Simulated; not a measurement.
**Forms of HfSi: one energy to predict**

Method: DFT PBE, scalar-relativistic, plane waves, PAW. Settings: cutoff 420 eV, Γ-centred meshes spaced at most about 0.3 Å⁻¹, and about 0.25 Å⁻¹ or finer for metals (2π included), Gaussian smearing. No spin polarisation.

Temperature and zero-point effects are left out. Rows are sorted by volume; energies count from the lowest form computed. Coordination counts Si atoms around Hf (those within 1.25 times the shortest such distance or 1.15 times the sum of covalent radii; a slash parts the counts of unlike sites). The table shows 7 of 10 forms computed.

```
row                                                  form    source  atoms  coordination  V (Å³/atom)  gap on mesh (eV)  ΔE (meV/atom)
  1                                        FeB type, Pnma       COD      8          Hf 7         17.2                 0              0
  2                              CuAu (L1_0) type, P4/mmm  invented      2          Hf 8         17.3                 0              ?
  3  tetragonally distorted caesium chloride type, P4/mmm  invented      2          Hf 8         17.7                 0            428
  4                          caesium chloride type, Pm-3m  invented      2          Hf 8         17.8                 0            569
  5                                                 P-6m2  invented      2          Hf 6         18.2                 0            455
  6                                 rock salt type, Fm-3m  invented      2          Hf 6         19.2                 0            251
  7                                                P4/mmm  invented      6        Hf 4/5         20.4                 0            658
```

The cell of row 2:

Space group P4/mmm (No. 123). a = 2.994 Å, b = 2.994 Å, c = 3.869 Å, α = 90.00°, β = 90.00°, γ = 90.00°
| atom | site | symmetry | x | y | z |
| --- | --- | --- | --- | --- | --- |
| Hf | 1d | 4/mmm | 0.5000 | 0.5000 | 0.5000 |
| Si | 1a | 4/mmm | 0.0000 | 0.0000 | 0.0000 |

**Question.** How far above the lowest form does the open row lie?

**Answer.** 0.40 eV/atom, which puts it above row 6 and below row 3. Counting Si atoms around Hf, row 2 has Hf 8 and the lowest form (row 1) has Hf 7. The lowest form (row 1) holds Si–Si chains (shortest 2.47 Å); in row 2 the shortest Si–Si distance is 2.99 Å.

The lowest form is a structure that the Crystallography Open Database (COD) lists.

Spin–orbit coupling, which can matter for Hf, is left out. Cells relaxed within their symmetry can be saddle points. Some types were kept out of the candidates beforehand, so the set may lack a known form.
